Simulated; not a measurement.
# B2Ru: a B atom hops into a vacancy

Aim: the barrier for B19 to jump 1.79 Å into the empty B site beside it, in a 1×2×2 supercell of B2Ru with one B atom removed. The band relaxes its own ends first.

All numbers below are computed with an electronic-structure code (DFT PBE, plane waves, PAW, scalar-relativistic, no spin polarisation).

### Step 1. The structure to begin with

The cell holds 23 atoms (B15Ru8): a = 4.658 Å, b = 5.746 Å, c = 8.113 Å, α = 90.00°, β = 90.00°, γ = 90.00°.

The empty site lies at (2.05, 3.56, 6.66) Å, and B19 starts at (0.26, 3.57, 6.67) Å. All atoms were shaken by about 0.02 Å to break the symmetry.

Coordinates:

```xyz
23
Lattice="4.6584 0.0000 0.0000 0.0000 5.7465 0.0000 0.0000 0.0000 8.1133" Properties=species:S:1:pos:R:3 pbc="T T T"
B     0.2765    0.6927    2.5670
B     2.0248    0.7107    2.5837
B     2.5894    2.1643    1.4421
B     4.3436    2.1228    1.4425
Ru    1.1619    0.7090    0.6083
Ru    3.5341    2.1387    3.4012
B     0.2491    0.7399    6.6305
B     2.0637    0.7194    6.6430
B     2.5662    2.1542    5.5475
B     4.3849    2.1729    5.5290
Ru    1.1756    0.7475    4.6246
Ru    3.4873    2.1819    7.4760
B     0.2979    3.6170    2.5932
B     2.0627    3.6127    2.5807
B     2.6258    5.0248    1.4382
B     4.4014    5.0109    1.4601
Ru    1.1725    3.6032    0.6213
Ru    3.4733    5.0002    3.4222
B     0.2577    3.5686    6.6725
B     2.5960    5.0355    5.5503
B     4.4015    5.0395    5.5280
Ru    1.1757    3.6004    4.6602
Ru    3.5132    5.0069    7.4905
```

### Step 2. Nudged elastic band

crystal.atoms is the first end and neb.final_atoms the second, which differs in B19 alone.

Input file input.yaml:

```yaml
crystal:
  lattice:
    - [4.658359, 0.0, 0.0]
    - [0.0, 5.74648, 0.0]
    - [0.0, 0.0, 8.113268]
  atoms:
    - { symbol: B, position: [0.05935496, 0.12054865, 0.31639789] }
    - { symbol: B, position: [0.4346618, 0.12367846, 0.31845633] }
    - { symbol: B, position: [0.55585782, 0.37663536, 0.17774721] }
    - { symbol: B, position: [0.93242902, 0.36941234, 0.17779477] }
    - { symbol: Ru, position: [0.24943237, 0.1233804, 0.07497879] }
    - { symbol: Ru, position: [0.75865619, 0.37217006, 0.41921112] }
    - { symbol: B, position: [0.05348047, 0.12875429, 0.81723632] }
    - { symbol: B, position: [0.44301752, 0.12519422, 0.81878362] }
    - { symbol: B, position: [0.55088417, 0.37487952, 0.68375625] }
    - { symbol: B, position: [0.94128935, 0.37811905, 0.68147662] }
    - { symbol: Ru, position: [0.25236834, 0.13008672, 0.57000888] }
    - { symbol: Ru, position: [0.74860568, 0.37969261, 0.92145788] }
    - { symbol: B, position: [0.0639558, 0.62942692, 0.3196307] }
    - { symbol: B, position: [0.44279377, 0.62868743, 0.31808366] }
    - { symbol: B, position: [0.56367884, 0.874405, 0.17726915] }
    - { symbol: B, position: [0.94482996, 0.87199249, 0.17996481] }
    - { symbol: Ru, position: [0.25168897, 0.62703012, 0.07657827] }
    - { symbol: Ru, position: [0.74559757, 0.87013419, 0.42180507] }
    - { symbol: B, position: [0.05531629, 0.62100097, 0.82242104] }
    - { symbol: B, position: [0.55727147, 0.87627818, 0.68409797] }
    - { symbol: B, position: [0.94486265, 0.87696676, 0.68135812] }
    - { symbol: Ru, position: [0.25237482, 0.62653565, 0.574391] }
    - { symbol: Ru, position: [0.75417437, 0.87130349, 0.92324437] }
kpoints:
  mp_grid: { grid: [3, 3, 2] }
magnetization:
  spin_polarized: false
scf:
  occupations: { method: gaussian, width: 0.1 }
hamiltonian:
  pseudopotentials: { kind: paw }
  xc: pbe
basis:
  ecutwfc: 420
neb:
  images: 3
  relax_end_points: true
  climbing: true
  f_tol: 0.05
  max_iterations: 40
  order_check: false
  final_atoms:
    - { symbol: B, position: [0.05935496, 0.12054865, 0.31639789] }
    - { symbol: B, position: [0.4346618, 0.12367846, 0.31845633] }
    - { symbol: B, position: [0.55585782, 0.37663536, 0.17774721] }
    - { symbol: B, position: [0.93242902, 0.36941234, 0.17779477] }
    - { symbol: Ru, position: [0.24943237, 0.1233804, 0.07497879] }
    - { symbol: Ru, position: [0.75865619, 0.37217006, 0.41921112] }
    - { symbol: B, position: [0.05348047, 0.12875429, 0.81723632] }
    - { symbol: B, position: [0.44301752, 0.12519422, 0.81878362] }
    - { symbol: B, position: [0.55088417, 0.37487952, 0.68375625] }
    - { symbol: B, position: [0.94128935, 0.37811905, 0.68147662] }
    - { symbol: Ru, position: [0.25236834, 0.13008672, 0.57000888] }
    - { symbol: Ru, position: [0.74860568, 0.37969261, 0.92145788] }
    - { symbol: B, position: [0.0639558, 0.62942692, 0.3196307] }
    - { symbol: B, position: [0.44279377, 0.62868743, 0.31808366] }
    - { symbol: B, position: [0.56367884, 0.874405, 0.17726915] }
    - { symbol: B, position: [0.94482996, 0.87199249, 0.17996481] }
    - { symbol: Ru, position: [0.25168897, 0.62703012, 0.07657827] }
    - { symbol: Ru, position: [0.74559757, 0.87013419, 0.42180507] }
    - { symbol: B, position: [0.44065114, 0.6203292, 0.82054511] }
    - { symbol: B, position: [0.55727147, 0.87627818, 0.68409797] }
    - { symbol: B, position: [0.94486265, 0.87696676, 0.68135812] }
    - { symbol: Ru, position: [0.25237482, 0.62653565, 0.574391] }
    - { symbol: Ru, position: [0.75417437, 0.87130349, 0.92324437] }
```

Launch:

```
dft run input.yaml --threads 4 --pin off --max-ram 8192MiB --backend cpu --events-out ev --progress --plain --runs-dir out
```

Standard output, cut to the lines that bear on the results:

```text
Warning: neb: disabling space-group detection — the band's intermediate images generally break the endpoint symmetry, so no spatial operation reduces the k-mesh or symmetrises the density, except that a semilocal band can use its path's symmetry ahead of convergence; time reversal is [...]
Warning: RAYON_NUM_THREADS=4 ignored (pool sized by the plan → 4); use --threads N
[...]
Pseudopotentials: kind: paw
Pseudopotential: B, paw, valence charge 3, recommended cutoff 420 eV (normal), B.paw
Pseudopotential: Ru, paw, valence charge 16, recommended cutoff 420 eV (normal), Ru.paw
Functional definition: PBE
[...]
parallel-image band execution: 3 concurrent image workers
NEB image 0
Crystal: 23 atoms, lattice volume = 217.185 Å³
Basis set: ecut = 420 eV, 4275 PW (Γ), exchange–correlation on 64×80×120 points (8 copies of the dense FFT grid, shifted against one another)
Bands: 110, of which v1, the nominal top of the filled ones, is band 87 counted from 1 (86 counted from 0)
Symmetry: 1 space group operations
k-points: 10 of 18 (time reversal used)
[...]
SCF iter   1: F=—  HF=-49373.307741 eV  |F-HF|=—  |Δ(HF+E_count)|=         —  Δρ=9.14e-3  dr2=1.43e-1  ethr=1.77e-3  ⟨swp⟩=5.6  Hψ=3961  notcnv=0  defer=35
[...]
NSCF: frozen V_eff on 10 k-points
NEB image 4
[...]
NSCF: frozen V_eff on 10 k-points
NEB end point (image 0): max|allowed force component| = 1.170e0 eV/Å (the criterion of neb.relax_end_points is 1.000e-2)
NEB end point (image 4): max|allowed force component| = 1.152e0 eV/Å (the criterion of neb.relax_end_points is 1.000e-2)
NEB image 0, for its relaxation
[...]
NEB image 0, for its relaxation
[...]
NEB image 0, for its relaxation
SCF iter   1: F=—  HF=-49373.884245 eV  |F-HF|=—  |Δ(HF+E_count)|=         —  Δρ=8.59e-3  dr2=1.73e-1  ethr=6.74e-4  ⟨swp⟩=5.0  Hψ=2785  notcnv=0  defer=143
```

### Step 3. The log goes on

Output, continued, cut to the lines that bear on the results:

```text
[...]
SCF iter   2: F=—  HF=-49373.850768 eV  |F-HF|=—  |Δ(HF+E_count)|=   3.35e-2  Δρ=4.97e-3  dr2=6.47e-2  ethr=9.98e-5  ⟨swp⟩=1.0  Hψ=1270  notcnv=0  defer=146
[...]
NEB image 0, for its relaxation
[...]
NEB image 0, for its relaxation
[...]
NEB image 0, for its relaxation
[...]
NEB image 0
[...]
NSCF: frozen V_eff on 10 k-points
NEB end point (image 0): relaxed in 39 SCF iterations, 0.556100 eV lower, largest move of an atom 0.085 Å; not tested for a saddle point
NEB image 4, for its relaxation
[...]
NEB image 4, for its relaxation
[...]
NEB image 4, for its relaxation
[...]
NEB image 4, for its relaxation
[...]
SCF iter   7: F=-49373.845940 eV  HF=-49373.845940 eV  |F-HF|=6.20e-9  |Δ(HF+E_count)|=   8.99e-9  Δρ=2.37e-6  dr2=1.37e-8  ethr=5.78e-11  ⟨swp⟩=4.0  Hψ=3371  notcnv=0
[...]
NEB image 4, for its relaxation
```

### Step 4. The output, continued

The log, continued, cut to the lines that bear on the results:

```text
SCF iter   1: F=—  HF=-49373.846861 eV  |F-HF|=—  |Δ(HF+E_count)|=         —  Δρ=7.54e-4  dr2=1.40e-3  ethr=6.12e-6  ⟨swp⟩=4.0  Hψ=2355  notcnv=0  defer=150
[...]
NEB image 4, for its relaxation
[...]
NEB image 4
[...]
NSCF: frozen V_eff on 10 k-points
NEB end point (image 4): relaxed in 42 SCF iterations, 0.584363 eV lower, largest move of an atom 0.088 Å; not tested for a saddle point
NEB image 1
[...]
NEB image 2
[...]
NEB image 3
[...]
SCF iter   8: F=-49373.279454 eV  HF=-49373.279454 eV  |F-HF|=4.66e-9  |Δ(HF+E_count)|=   8.91e-9  Δρ=1.73e-6  dr2=8.64e-9  ethr=5.78e-11  ⟨swp⟩=4.0  Hψ=3134  notcnv=0
[...]
NEB iter   1: max|band force component| = 6.207e-1 eV/Å  barrier→ = 1.0824 eV  barrier← = 1.0824 eV  Δτ_max = 0.0192 Å  (53 SCF iters)
[...]
    - { symbol: B, position: [0.0514414336325812, 0.625043203339862, 0.3151116231114289] }
    - { symbol: B, position: [0.44849248640049477, 0.6250426729506614, 0.3151118305574827] }
    - { symbol: B, position: [0.5549844023343772, 0.8727432540253812, 0.17964945299600382] }
    - { symbol: B, position: [0.9449511619611595, 0.8727447720474061, 0.17964967632821294] }
    - { symbol: Ru, position: [0.24996726915917886, 0.625042400323899, 0.07214494898150474] }
    - { symbol: Ru, position: [0.749966300889578, 0.8743436639598458, 0.4253411524301828] }
    - { symbol: B, position: [0.2499679533700537, 0.6250389529212645, 0.8191824902497746] }
    - { symbol: B, position: [0.5501630422793956, 0.8633023580935634, 0.685411510345401] }
    - { symbol: B, position: [0.9497767811161452, 0.8633015841648389, 0.6854137841775628] }
    - { symbol: Ru, position: [0.24996771478387078, 0.6250424013098839, 0.566727229599266] }
    - { symbol: Ru, position: [0.7499667377941187, 0.8789231143395496, 0.9264770482966734] }
```

Run time: 3.2 min. Hardware: 4 threads of Arm Neoverse V1, shared host; peak memory 1.4 GiB.

### Step 5. Images and barrier

The 3 inner images lie between the fixed ends 0 and 4. Energy is taken from image 0, and the path length is the program's own coordinate along the band.

```tsv
image	path (Å)	energy (eV)	B19–B21 (Å)	B10–B19 (Å)	B9–B19 (Å)	B19–B20 (Å)	B19 x y z (Å)	band force (eV/Å)
0	0.000	0.0000	1.82	1.82	2.90	2.90	0.21 3.59 6.63	-
1	0.475	0.5284	1.98	1.98	2.56	2.56	0.69 3.59 6.65	0.043
2*	0.950	1.0564	2.24	2.24	2.24	2.24	1.16 3.59 6.65	0.046
3	1.425	0.5284	2.56	2.56	1.98	1.98	1.64 3.59 6.65	0.043
4	1.901	0.0000	2.90	2.90	1.82	1.82	2.12 3.59 6.63	-
```

The star marks the climbing image.

image, energy (eV) and a bar:
```
        0      0.000 
        1      0.528 ###############
        2      1.056 ##############################
        3      0.528 ###############
        4      0.000
```

The top of the band by iteration:

```tsv
iteration	highest image above image 0 (eV)	largest band force (eV/Å)
1	1.0824	0.621
2	1.0605	0.185
3	1.0564	0.046
```

Positions of all images (Å):

```xyz
23
Lattice="4.658 0.000 0.000 0.000 5.746 0.000 0.000 0.000 8.113" Properties=species:S:1:pos:R:3 pbc="T T T" image=0 dE=0.0000
B     0.242    0.719    2.566
B     2.088    0.719    2.554
B     2.576    2.177    1.446
B     4.402    2.158    1.470
Ru    1.165    0.719    0.581
Ru    3.488    2.154    3.453
B     0.240    0.719    6.609
B     2.119    0.719    6.609
B     2.548    2.217    5.560
B     4.429    2.200    5.542
Ru    1.164    0.719    4.647
Ru    3.543    2.137    7.514
B     0.238    3.592    2.566
B     2.099    3.592    2.560
B     2.576    5.007    1.446
B     4.403    5.026    1.470
Ru    1.130    3.592    0.607
Ru    3.488    5.030    3.453
B     0.206    3.592    6.635
B     2.548    4.967    5.560
B     4.429    4.983    5.542
Ru    1.171    3.592    4.607
Ru    3.543    5.047    7.514
23
Lattice="4.658 0.000 0.000 0.000 5.746 0.000 0.000 0.000 8.113" Properties=species:S:1:pos:R:3 pbc="T T T" image=1 dE=0.5284
B     0.237    0.719    2.566
B     2.075    0.719    2.561
B     2.576    2.173    1.452
B     4.399    2.164    1.463
Ru    1.163    0.719    0.574
Ru    3.488    2.158    3.450
B     0.225    0.719    6.601
B     2.114    0.719    6.604
B     2.558    2.223    5.562
B     4.430    2.227    5.558
Ru    1.160    0.719    4.651
Ru    3.539    2.142    7.512
B     0.238    3.592    2.560
B     2.089    3.592    2.559
B     2.576    5.011    1.452
B     4.399    5.020    1.463
Ru    1.149    3.592    0.586
Ru    3.488    5.026    3.450
B     0.686    3.592    6.654
B     2.558    4.961    5.562
B     4.430    4.957    5.558
Ru    1.168    3.592    4.599
Ru    3.539    5.041    7.512
23
Lattice="4.658 0.000 0.000 0.000 5.746 0.000 0.000 0.000 8.113" Properties=species:S:1:pos:R:3 pbc="T T T" image=2 dE=1.0564
B     0.246    0.719    2.563
B     2.083    0.719    2.563
B     2.585    2.168    1.458
B     4.402    2.168    1.458
Ru    1.164    0.719    0.575
Ru    3.494    2.159    3.451
B     0.219    0.719    6.602
B     2.110    0.719    6.602
B     2.563    2.223    5.561
B     4.424    2.223    5.561
Ru    1.164    0.719    4.649
Ru    3.494    2.133    7.517
B     0.240    3.592    2.557
B     2.089    3.592    2.557
B     2.585    5.015    1.458
B     4.402    5.015    1.458
Ru    1.164    3.592    0.585
Ru    3.494    5.024    3.451
B     1.164    3.592    6.646
B     2.563    4.961    5.561
B     4.424    4.961    5.561
Ru    1.164    3.592    4.598
Ru    3.494    5.051    7.517
23
Lattice="4.658 0.000 0.000 0.000 5.746 0.000 0.000 0.000 8.113" Properties=species:S:1:pos:R:3 pbc="T T T" image=3 dE=0.5284
B     0.254    0.719    2.561
B     2.091    0.719    2.565
B     2.588    2.164    1.463
B     4.411    2.173    1.452
Ru    1.166    0.719    0.573
Ru    3.499    2.158    3.450
B     0.215    0.719    6.604
B     2.104    0.719    6.601
B     2.557    2.227    5.558
B     4.429    2.223    5.561
Ru    1.169    0.719    4.651
Ru    3.448    2.142    7.512
B     0.240    3.592    2.558
B     2.091    3.592    2.560
B     2.588    5.020    1.463
B     4.411    5.010    1.452
Ru    1.180    3.592    0.586
Ru    3.499    5.026    3.450
B     1.643    3.592    6.654
B     2.557    4.957    5.558
B     4.429    4.961    5.561
Ru    1.161    3.592    4.598
Ru    3.448    5.041    7.512
23
Lattice="4.658 0.000 0.000 0.000 5.746 0.000 0.000 0.000 8.113" Properties=species:S:1:pos:R:3 pbc="T T T" image=4 dE=0.0000
B     0.241    0.718    2.553
B     2.087    0.718    2.566
B     2.585    2.158    1.470
B     4.411    2.177    1.446
Ru    1.164    0.719    0.580
Ru    3.500    2.154    3.453
B     0.210    0.719    6.608
B     2.089    0.718    6.608
B     2.558    2.200    5.542
B     4.440    2.217    5.560
Ru    1.165    0.718    4.646
Ru    3.444    2.137    7.514
B     0.230    3.592    2.559
B     2.091    3.592    2.565
B     2.585    5.026    1.470
B     4.411    5.007    1.446
Ru    1.199    3.592    0.606
Ru    3.500    5.029    3.453
B     2.123    3.592    6.634
B     2.558    4.983    5.542
B     4.440    4.966    5.560
Ru    1.158    3.592    4.606
Ru    3.444    5.046    7.514
```

### Step 6. What came out

| quantity | value |
| --- | --- |
| relaxation of the ends | 0.556 eV lower, moves up to 0.09 Å; 0.584 eV lower, moves up to 0.09 Å |
| barrier forwards | 1.06 eV |
| barrier backwards | 1.06 eV |
| second end relative to first | 0.000 eV |
| highest image | 2 of 0 to 4, climbing |
| band iterations | 3 |

**Reading.** The top lies 1.06 eV above the first end, or 41 kT at room temperature; with a typical attempt rate of 10^13 per second that is roughly 10^-5 events a second. Both ends agree in energy to 1 meV. The input switches the test of curvatures off, so the top was not shown to be a first-order saddle. The cell of 23 atoms is small, so the barrier is not converged with size. The k-mesh is coarse for this cell.
